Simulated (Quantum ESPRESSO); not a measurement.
# NaF (Villiaumite) (Fm-3m) in Quantum ESPRESSO: further runs

The runs below take NaF (Villiaumite) through phonons, single point, with PBEsol, PBE, PBE0-EpsX.

All numbers are computed with Quantum ESPRESSO 7.5; they aren't measurements. Logs are shortened: lines on timing, memory, paths and dates and some standing lists are left out, and cuts for length are marked.

## (1) Starting point

It takes space group Fm-3m (No. 225, cubic). Conventional cell: a = 4.640 Å, b = 4.640 Å, c = 4.640 Å, α = 90.00°, β = 90.00°, γ = 90.00°. Around Na (site symmetry m-3m) lie 6 F at 2.32 Å. F (site symmetry m-3m) is surrounded by 6 Na at 2.32 Å.

## (2) Phonons, PBEsol

The input, pw.in:

```
&CONTROL
  calculation = 'scf'
  prefix = 'pwscf'
  outdir = './tmp'
  pseudo_dir = './pseudo'
  tprnfor = .true.
  tstress = .true.
  disk_io = 'low'
/
&SYSTEM
  ibrav = 0
  nat = 2
  ntyp = 2
  ecutwfc = 45
  ecutrho = 360
  nbnd = 14
  occupations = 'smearing'
  smearing = 'fd'
  degauss = 0.00367493
/
&ELECTRONS
  conv_thr = 4d-10
  electron_maxstep = 120
  mixing_beta = 0.5
/
ATOMIC_SPECIES
Na    22.9898 na_pbesol_v1.5.uspp.F.UPF
F     18.9984 f_pbesol_v1.4.uspp.F.UPF
CELL_PARAMETERS angstrom
   0.0000000000    2.3200000000    2.3200000000
   2.3200000000    0.0000000000    2.3200000000
   2.3200000000    2.3200000000    0.0000000000
ATOMIC_POSITIONS crystal
Na     0.0000000000    0.0000000000    0.0000000000
F      0.5000000000    0.5000000000    0.5000000000
K_POINTS automatic
6 6 6 1 1 1
```

The input, relax.in:

```
&CONTROL
  calculation = 'vc-relax'
  prefix = 'pwscf'
  outdir = './tmp'
  pseudo_dir = './pseudo'
  tprnfor = .true.
  tstress = .true.
  disk_io = 'low'
  nstep = 40
  forc_conv_thr = 0.0001
  etot_conv_thr = 1d-06
/
&SYSTEM
  ibrav = 0
  nat = 2
  ntyp = 2
  ecutwfc = 45
  ecutrho = 360
  nbnd = 14
  occupations = 'smearing'
  smearing = 'fd'
  degauss = 0.00367493
/
&ELECTRONS
  conv_thr = 4d-10
  electron_maxstep = 120
  mixing_beta = 0.5
/
&IONS
  ion_dynamics = 'bfgs'
/
&CELL
  cell_dynamics = 'bfgs'
  press = 0
  press_conv_thr = 0.2
/
ATOMIC_SPECIES
Na    22.9898 na_pbesol_v1.5.uspp.F.UPF
F     18.9984 f_pbesol_v1.4.uspp.F.UPF
CELL_PARAMETERS angstrom
   0.0000000000    2.3200000000    2.3200000000
   2.3200000000    0.0000000000    2.3200000000
   2.3200000000    2.3200000000    0.0000000000
ATOMIC_POSITIONS crystal
Na     0.0000000000    0.0000000000    0.0000000000
F      0.5000000000    0.5000000000    0.5000000000
K_POINTS automatic
6 6 6 1 1 1
```

The input, scf2.in:

```
&CONTROL
  calculation = 'scf'
  prefix = 'pwscf'
  outdir = './tmp'
  pseudo_dir = './pseudo'
  tprnfor = .true.
  tstress = .true.
  disk_io = 'low'
/
&SYSTEM
  ibrav = 0
  nat = 2
  ntyp = 2
  ecutwfc = 45
  ecutrho = 360
  nbnd = 14
  occupations = 'fixed'
/
&ELECTRONS
  conv_thr = 1d-13
  electron_maxstep = 120
  mixing_beta = 0.5
  startingpot = 'file'
  startingwfc = 'file'
/
ATOMIC_SPECIES
Na    22.9898 na_pbesol_v1.5.uspp.F.UPF
F     18.9984 f_pbesol_v1.4.uspp.F.UPF
CELL_PARAMETERS angstrom
   0.0000000000    2.3224031574    2.3224031574
   2.3224031574    0.0000000000    2.3224031574
   2.3224031574    2.3224031574    0.0000000000
ATOMIC_POSITIONS crystal
Na     0.0000000000    0.0000000000    0.0000000000
F      0.5000000000    0.5000000000    0.5000000000
K_POINTS automatic
6 6 6 1 1 1
```

The input, ph.in:

```
phonons of NaF
&INPUTPH
  prefix = 'pwscf'
  outdir = './tmp'
  tr2_ph = 1d-18
  fildyn = 'dyn'
  niter_ph = 90
  alpha_mix(1) = 0.7
  epsil = .true.
/
0.0000000000 0.0000000000 0.0000000000
```

The input, dynmat.in:

```
&INPUT
  fildyn = 'dyn'
  asr = 'crystal'
  lperm = .true.
  filout = 'dynmat.disp'
  fileig = 'dynmat.eig'
/
```

The input, dynmat_lo.in:

```
&INPUT
  fildyn = 'dyn'
  asr = 'crystal'
  filout = 'dynmat_lo.disp'
  fileig = 'dynmat_lo.eig'
  q(1) = 0
  q(2) = 0
  q(3) = 1
/
```

Potentials or basis: GBRV 1.5 PBEsol.

On the command line:

```sh
> OMP_NUM_THREADS=1 pw.x -in pw.in > pw.out
> OMP_NUM_THREADS=1 pw.x -in relax.in > relax.out
> OMP_NUM_THREADS=1 pw.x -in scf2.in > scf2.out
> OMP_NUM_THREADS=1 ph.x -in ph.in > ph.out
> OMP_NUM_THREADS=1 dynmat.x -in dynmat.in > dynmat.out
> OMP_NUM_THREADS=1 dynmat.x -in dynmat_lo.in > dynmat_lo.out
```

pw.out:

```text
This program is part of the open-source Quantum ESPRESSO suite
     for quantum simulation of materials; please cite
[... 9 lines left out ...]
     --------------------
     sticks:   dense  smooth     PW     G-vecs:    dense   smooth      PW
     Sum         955     475    163                19579     6855    1291

     Using Slab Decomposition

     bravais-lattice index     =            0
     lattice parameter (alat)  =       6.2001  a.u.
     unit-cell volume          =     168.5352 (a.u.)^3
     number of atoms/cell      =            2
     number of atomic types    =            2
     number of electrons       =        16.00
     number of Kohn-Sham states=           14
     kinetic-energy cutoff     =      45.0000  Ry
     charge density cutoff     =     360.0000  Ry
     scf convergence threshold =      4.0E-10
     mixing beta               =       0.5000
     number of iterations used =            8  plain     mixing
     Exchange-correlation= SLA  PW   PSX  PSC
                           (   1   4  10   8   0   0   0)

     celldm(1)=   6.200145  celldm(2)=   0.000000  celldm(3)=   0.000000
     celldm(4)=   0.000000  celldm(5)=   0.000000  celldm(6)=   0.000000

[... 8 lines left out ...]
               b(3) = (  0.707107  0.707107 -0.707107 )

     PseudoPot. # 1 for Na read from file:
     na_pbesol_v1.5.uspp.F.UPF
     Pseudo is Ultrasoft, Zval =  9.0
     Generated by new atomic code, or converted to UPF format
     Using radial grid of  819 points,  5 beta functions with:
                l(1) =   0
                l(2) =   0
                l(3) =   1
                l(4) =   1
                l(5) =   2
     Q(r) pseudized with  8 coefficients,  rinner =    1.250   1.250   1.250
                                                       1.250   1.250

     PseudoPot. # 2 for F  read from file:
     f_pbesol_v1.4.uspp.F.UPF
     Pseudo is Ultrasoft, Zval =  7.0
     Generated by new atomic code, or converted to UPF format
     Using radial grid of  799 points,  4 beta functions with:
                l(1) =   0
                l(2) =   0
                l(3) =   1
                l(4) =   1
     Q(r) pseudized with  8 coefficients,  rinner =    0.950   0.950   0.950

     atomic species   valence    mass     pseudopotential
     Na                9.00    22.98980     Na( 1.00)
     F                 7.00    18.99840     F ( 1.00)

     48 Sym. Ops., with inversion, found

   Cartesian axes

     site n.     atom                  positions (alat units)
         1        Na     tau(   1) = (   0.0000000   0.0000000   0.0000000  )
         2        F      tau(   2) = (   0.7071068   0.7071068   0.7071068  )

     number of k points=    28  Fermi-Dirac smearing, width (Ry)=  0.0037
                       cart. coord. in units 2pi/alat
        k(    1) = (   0.0589256   0.0589256   0.0589256), wk =   0.0185185
        k(    2) = (   0.1767767   0.1767767  -0.0589256), wk =   0.0555556
        k(    3) = (   0.2946278   0.2946278  -0.1767767), wk =   0.0555556
        k(    4) = (  -0.2946278  -0.2946278   0.4124790), wk =   0.0555556
        k(    5) = (  -0.1767767  -0.1767767   0.2946278), wk =   0.0555556
        k(    6) = (  -0.0589256  -0.0589256   0.1767767), wk =   0.0555556
[... 20 lines left out ...]
        k(   27) = (   0.2946278   0.2946278   0.2946278), wk =   0.0185185
        k(   28) = (  -0.2946278  -0.2946278   0.8838835), wk =   0.0555556

     Dense  grid:    19579 G-vectors     FFT dimensions: (  40,  40,  40)

     Smooth grid:     6855 G-vectors     FFT dimensions: (  27,  27,  27)

     Initial potential from superposition of free atoms

     starting charge      15.9936, renormalised to      16.0000
     Starting wfcs are    9 randomized atomic wfcs +    5 random wfcs

     Self-consistent Calculation

     iteration #  1     ecut=    45.00 Ry     beta= 0.50
     Davidson diagonalization with overlap
     ethr =  1.00E-02,  avg # of iterations =  5.4

     total energy              =    -143.85401191 Ry
     estimated scf accuracy    <       0.19752647 Ry

     iteration #  2     ecut=    45.00 Ry     beta= 0.50
     Davidson diagonalization with overlap
     ethr =  1.23E-03,  avg # of iterations =  2.0

     total energy              =    -143.90717968 Ry
     estimated scf accuracy    <       0.04564193 Ry

     iteration #  3     ecut=    45.00 Ry     beta= 0.50
     Davidson diagonalization with overlap
     ethr =  2.85E-04,  avg # of iterations =  2.4

     total energy              =    -143.91533758 Ry
     estimated scf accuracy    <       0.00241608 Ry

     iteration #  4     ecut=    45.00 Ry     beta= 0.50
     Davidson diagonalization with overlap
     ethr =  1.51E-05,  avg # of iterations =  2.5

     total energy              =    -143.91550848 Ry
     estimated scf accuracy    <       0.00003119 Ry

     iteration #  5     ecut=    45.00 Ry     beta= 0.50
     Davidson diagonalization with overlap
     ethr =  1.95E-07,  avg # of iterations =  3.1

     total energy              =    -143.91551939 Ry
     estimated scf accuracy    <       0.00000193 Ry

     iteration #  6     ecut=    45.00 Ry     beta= 0.50
     Davidson diagonalization with overlap
     ethr =  1.21E-08,  avg # of iterations =  2.0

     total energy              =    -143.91552011 Ry
     estimated scf accuracy    <       0.00000014 Ry

     iteration #  7     ecut=    45.00 Ry     beta= 0.50
     Davidson diagonalization with overlap
     ethr =  8.95E-10,  avg # of iterations =  1.4

     total energy              =    -143.91552015 Ry
     estimated scf accuracy    <       0.00000002 Ry

     iteration #  8     ecut=    45.00 Ry     beta= 0.50
     Davidson diagonalization with overlap
     ethr =  1.26E-10,  avg # of iterations =  2.0

     total energy              =    -143.91552016 Ry
     estimated scf accuracy    <          3.0E-09 Ry

     iteration #  9     ecut=    45.00 Ry     beta= 0.50
     Davidson diagonalization with overlap
     ethr =  1.85E-11,  avg # of iterations =  1.8

     End of self-consistent calculation

          k = 0.0589 0.0589 0.0589 (   881 PWs)   bands (ev):

   -46.1186 -18.4967 -18.1612 -18.1612 -18.0290   0.5331   0.6578   0.6578
     7.0645  18.4789  19.5807  19.5807  23.4334  24.1946

          k = 0.1768 0.1768-0.0589 (   869 PWs)   bands (ev):

   -46.1144 -18.7334 -18.1742 -18.1618 -17.7477  -0.0036   0.5377   0.5846
     8.2112  16.3502  19.5753  20.3306  22.7523  23.8868

          k = 0.2946 0.2946-0.1768 (   861 PWs)   bands (ev):

   -46.1080 -18.9360 -18.1817 -18.1689 -17.4827  -0.6760   0.3923   0.4574
    10.2151  14.1472  19.6799  20.8842  22.7131  23.3086

          k =-0.2946-0.2946 0.4125 (   859 PWs)   bands (ev):

   -46.1058 -18.9889 -18.1794 -18.1755 -17.4092  -0.8822   0.3574   0.4035
    11.3460  13.0818  19.8536  20.5666  22.7000  23.7412

          k =-0.1768-0.1768 0.2946 (   860 PWs)   bands (ev):

   -46.1100 -18.8774 -18.1749 -18.1712 -17.5618  -0.4849   0.4622   0.4742
     9.5254  14.8131  20.1877  20.2088  22.0622  24.0749

          k =-0.0589-0.0589 0.1768 (   877 PWs)   bands (ev):

   -46.1164 -18.6358 -18.1678 -18.1657 -17.8634   0.2429   0.6012   0.6042
     7.6757  17.2072  19.6842  19.7587  22.7694  24.5868

          k = 0.2946 0.0589 0.0589 (   861 PWs)   bands (ev):

   -46.1125 -18.7251 -18.1793 -18.1778 -17.7347  -0.1249   0.4991   0.5072
     8.7197  15.9074  19.7966  19.8537  20.8869  25.3350

          k = 0.4125 0.1768-0.0589 (   857 PWs)   bands (ev):

   -46.1073 -18.7898 -18.2018 -18.1844 -17.6253  -0.4819   0.2894   0.3989
    10.3773  14.5834  18.4552  19.8974  21.0125  25.2875

          k =-0.1768-0.4125 0.5303 (   857 PWs)   bands (ev):

   -46.1040 -18.8453 -18.2167 -18.1913 -17.5325  -0.6441   0.0828   0.3338
    12.2120  13.2828  17.5862  19.6075  22.0399  24.4139

          k =-0.0589-0.2946 0.4125 (   859 PWs)   bands (ev):

   -46.1059 -18.8525 -18.2170 -18.1785 -17.5376  -0.5586   0.1380   0.3938
    11.0070  14.2100  17.8383  20.1906  22.5269  23.3609

          k = 0.0589-0.1768 0.2946 (   863 PWs)   bands (ev):

   -46.1111 -18.8050 -18.1866 -18.1684 -17.6412  -0.2920   0.4245   0.5073
     9.1567  15.3913  19.2806  20.6693  21.4230  24.3487

          k = 0.5303 0.0589 0.0589 (   853 PWs)   bands (ev):

   -46.1044 -18.5932 -18.2143 -18.2044 -17.8213  -0.5509   0.2732   0.3202
    11.5032  14.1483  16.6754  20.1139  20.1915  25.5356

          k =-0.0589-0.5303 0.6482 (   857 PWs)   bands (ev):

   -46.1022 -18.5480 -18.2719 -18.2179 -17.7962  -0.5071   0.0602   0.2358
    13.2206  13.7203  15.2571  19.0861  21.0959  26.0686

          k = 0.0589-0.4125 0.5303 (   856 PWs)   bands (ev):

   -46.1029 -18.7531 -18.2509 -18.1986 -17.5997  -0.4381  -0.1493   0.2965
    12.7533  13.6165  16.3166  19.1840  21.9403  24.9770

          k = 0.1768-0.2946 0.4125 (   856 PWs)   bands (ev):

   -46.1058 -18.9255 -18.1940 -18.1776 -17.4723  -0.7394   0.2682   0.3971
    11.1538  13.6029  18.8728  20.3655  22.3351  23.7355

          k =-0.6482 0.0589 0.0589 (   852 PWs)   bands (ev):

   -46.1023 -18.4125 -18.2599 -18.2112 -17.9660  -0.5959   0.2110   0.2734
    13.0635  13.7866  14.8972  20.0984  20.2788  24.9389

          k =-0.5303 0.1768-0.0589 (   862 PWs)   bands (ev):

   -46.1041 -18.6858 -18.2222 -18.2072 -17.7025  -0.5340   0.1572   0.2968
    11.7755  14.0136  16.8725  19.3437  21.0637  26.2050

          k =-0.4125 0.0589 0.0589 (   856 PWs)   bands (ev):

   -46.1082 -18.7111 -18.1939 -18.1927 -17.7192  -0.4065   0.3782   0.4044
    10.0289  14.8634  18.5865  20.0380  20.1292  26.5383

          k = 0.1768 0.1768 0.1768 (   860 PWs)   bands (ev):

   -46.1128 -18.8145 -18.1666 -18.1666 -17.6536  -0.2365   0.5431   0.5431
     8.6774  15.6277  20.2503  20.2503  23.2641  23.2641

          k = 0.2946 0.2946 0.0589 (   858 PWs)   bands (ev):

   -46.1087 -18.8669 -18.2005 -18.1672 -17.5508  -0.4775   0.2911   0.4737
     9.9515  14.7591  18.6084  21.3130  22.0809  23.0888

          k =-0.2946-0.2946 0.6482 (   858 PWs)   bands (ev):

   -46.1043 -18.8409 -18.2352 -18.1806 -17.5292  -0.5490  -0.0290   0.3708
    11.8320  13.8685  17.0221  20.7166  21.3502  24.2078

          k =-0.1768-0.1768 0.5303 (   855 PWs)   bands (ev):

   -46.1040 -18.7727 -18.2224 -18.1933 -17.6133  -0.5839   0.0925   0.3374
    11.9611  13.6599  17.1795  20.3244  20.3741  26.0602

          k = 0.4125 0.1768 0.1768 (   864 PWs)   bands (ev):

   -46.1068 -18.8638 -18.1894 -18.1847 -17.5474  -0.6135   0.3013   0.3990
    10.6517  14.1336  18.8818  20.2456  21.0913  25.0260

          k =-0.1768-0.4125 0.7660 (   857 PWs)   bands (ev):

   -46.1035 -18.7598 -18.2325 -18.2064 -17.6033  -0.4992  -0.0021   0.2765
    12.2299  13.8162  16.9251  18.7390  22.7108  24.2153

          k =-0.0589-0.2946 0.6482 (   864 PWs)   bands (ev):

   -46.1022 -18.6471 -18.2581 -18.2349 -17.6783  -0.3569  -0.1219   0.1691
    13.3971  13.6190  15.8778  17.9478  22.7586  25.0735

          k =-0.7660 0.1768 0.1768 (   861 PWs)   bands (ev):

   -46.1025 -18.6628 -18.2668 -18.1984 -17.6902  -0.4471  -0.1191   0.3033
    13.1937  13.5055  15.6350  19.9489  20.3855  27.0691

          k = 0.2946 0.2946 0.2946 (   859 PWs)   bands (ev):

   -46.1070 -18.9944 -18.1719 -18.1719 -17.4149  -0.8506   0.4311   0.4311
    10.7122  13.4970  20.6298  20.6298  23.2972  23.2972

          k =-0.2946-0.2946 0.8839 (   853 PWs)   bands (ev):

   -46.1048 -18.9195 -18.2042 -18.1787 -17.4671  -0.7540   0.1833   0.3821
    11.7827  13.2167  18.2994  20.6324  21.8678  24.0438

     the Fermi energy is     4.3855 ev

!    total energy              =    -143.91552016 Ry
     estimated scf accuracy    <          7.5E-11 Ry
     smearing contrib. (-TS)   =       0.00000000 Ry
     internal energy E=F+TS    =    -143.91552016 Ry

     The total energy is F=E-TS. E is the sum of the following terms:
     one-electron contribution =     -86.85260705 Ry
     hartree contribution      =      50.02826865 Ry
     xc contribution           =     -23.45627312 Ry
     ewald contribution        =     -83.63490864 Ry

     convergence has been achieved in   9 iterations

     Forces acting on atoms (cartesian axes, Ry/au):

     atom    1 type  1   force =    -0.00000000   -0.00000000    0.00000000
     atom    2 type  2   force =     0.00000000   -0.00000000   -0.00000000

     Total force =     0.000000     Total SCF correction =     0.000000

     Computing stress (Cartesian axis) and pressure

          total   stress  (Ry/bohr**3)                   (kbar)     P=        1.63
   0.00001105  -0.00000000  -0.00000000            1.63       -0.00       -0.00
  -0.00000000   0.00001105  -0.00000000           -0.00        1.63       -0.00
  -0.00000000  -0.00000000   0.00001105           -0.00       -0.00        1.63

=------------------------------------------------------------------------------=
   JOB DONE.
=------------------------------------------------------------------------------=
```

It took 2.1 min on 1 thread of Arm Neoverse V2, shared host; peak memory 0.07 GiB.

Results:

| Quantity | Value |
| --- | --- |
| Free energy | -1958.0705 eV |
| Relaxed volume | 12.53 Å³/atom |
| Relaxed cell | a = 3.284 Å, b = 3.284 Å, c = 3.284 Å, α = 60.00°, β = 60.00°, γ = 60.00° |
| Space group after relaxing (to 0.05 Å) | Fm-3m (No. 225) |
| Pressure after relaxing | 0.0 GPa |
| Electronic dielectric tensor (diagonal) | 1.89 |
| Born charges (mean of the diagonal) | Na +1.01; F -1.01 e |
| Highest phonon frequency at Γ, LO-TO splitting left out | 242 cm⁻¹ |
| Static dielectric tensor (diagonal) | 5.19 |

Final structure:
```
CELL_PARAMETERS angstrom
0.00000 2.32240 2.32240
2.32240 0.00000 2.32240
2.32240 2.32240 0.00000
ATOMIC_POSITIONS crystal
Na 0.00000 0.00000 0.00000
F 0.50000 0.50000 0.50000
```

Phonon frequencies in cm⁻¹ (negative: imaginary):
```
              q point              frequencies
(0.000, 0.000, 0.000)  -13 -13 -13 242 242 242
```

Electronic dielectric tensor:
```
1.89 0.00 0.00
0.00 1.89 0.00
0.00 0.00 1.89
```

Born effective charge tensors (e):
atom 1, Na
```
1.01 0.00 0.00
0.00 1.01 0.00
0.00 0.00 1.01
```
atom 2, F
```
-1.01  0.00  0.00
 0.00 -1.01  0.00
 0.00  0.00 -1.01
```

Optical modes at Γ, degenerate ones joined, polar ones without the macroscopic field:
```csv
cm⁻¹,components,symmetry,active in,"IR intensity, summed ((D/Å)²/amu)"
242,3,T1u,IR,6.83
```

Zone-centre frequencies without and with the macroscopic field along z (cm⁻¹):
|  | optical modes in rising order |
| --- | --- |
| without | 242 242 242 |
| with the field | 242 242 401 |

Static dielectric tensor, electrons and zone-centre modes:
```
5.19 0.00 0.00
0.00 5.19 0.00
0.00 0.00 5.19
```

(Part 1 of 2 ends here.)
